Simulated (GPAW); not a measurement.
Crystal: FeCu.

```
CELL_PARAMETERS angstrom
1.43827 -1.98793 0.00000
1.43827 1.98793 0.00000
0.00000 0.00000 4.13814
ATOMIC_POSITIONS crystal
Cu 0.50000 0.50000 0.50000
Fe 0.00000 0.00000 0.00000
```

The cell comes from a database or a generator and needn't be the stable form of this composition.

Program: GPAW 26.7.0. Alike in all runs: cell as given; cutoff (eV) 600; smearing fermi-dirac 0.05 eV.

Order these runs on this cell by their pressure, lowest first.
A. level r2SCAN; potentials or basis GPAW PAW data sets (gpaw-data 1.2.1), pw; spin collinear, ferromagnetic start; k mesh 8 × 8 × 5; band path GXSRAZGYX1A1TY,ZT; band points 100
B. level LDA; potentials or basis the program's PAW data sets (release 1.2.1) made for this functional, pw; spin collinear, ferrimagnetic start; k mesh 9 × 9 × 5
C. level LDA; potentials or basis the program's PAW data sets (release 1.2.1) made for this functional, pw; spin off; k mesh 9 × 9 × 5

C (-23.1 GPa), B (-14.7 GPa), A (1.2 GPa).

Caveats: with these Cu and Au data sets, volumes or pressures lay over 1.5 % or 2 GPa off other programs in two to four cells of ten; the PAW data sets were made with another functional, which shifts forces and pressure a little (some runs).

Wall times with 2 atoms in the input: LDA single point (2 runs), 31 to 61 s each; r2SCAN band structure, 3.8 min. They ran on one thread of Arm Neoverse V2. Each time covers all that its run computed. The hosts were shared with other jobs, which can slow a run.
